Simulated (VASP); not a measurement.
Crystal: SnPbS2.

```
CELL_PARAMETERS angstrom
4.06681 0.00000 0.00000
0.00000 4.21770 0.00000
0.00000 0.00000 11.34922
ATOMIC_POSITIONS crystal
Sn 0.50000 0.36543 0.37479
Sn 0.50000 0.63457 0.87479
Pb 0.00000 0.15023 0.61456
Pb 0.00000 0.84977 0.11456
S 0.00000 0.22427 0.86010
S 0.00000 0.77573 0.36010
S 0.50000 0.30016 0.15055
S 0.50000 0.69984 0.65055
```

The cell comes from a database or a generator and needn't be the stable form of this composition.

Base run:

| Quantity | Value |
| --- | --- |
| Program | VASP 6.6.1 |
| Functional | PBEsol |
| Potentials or basis | VASP PAW PBE potentials, release 64 (Sn_d, Pb_d, S) |
| Cutoff | 520 eV |
| k mesh | 8 × 6 × 4 |
| Occupations | gaussian, width 0.03 eV |
| Spin | no spin polarisation |

Its results: band gap on the k mesh 0.77 eV, indirect (least direct gap 1.02 eV).

The run is repeated on the same cell with these changes: functional from PBEsol to TB-mBJ; further incar settings from ALGO = Fast; EDIFF = 1e-06; NBANDS = 50 to ALGO = Normal; EDIFF = 1e-06; NBANDS = 50. What comes out?

Band gap on the k mesh 1.18 eV, indirect (least direct gap 1.47 eV).

Caveats: spin-orbit coupling is left out, which as a rule narrows the gap of such compounds by several tenths of an eV.

Wall-clock times with 8 atoms in the input: PBEsol band structure, 8.8 min; TB-mBJ band structure, 18 min. They ran on 4 MPI ranks of AMD EPYC 7R13 (Zen 3). Launch command: `mpirun -np 4 vasp_std > vasp.out`. The times give a sense of scale, and aren't a controlled comparison. The hosts were shared, so the times are rough.
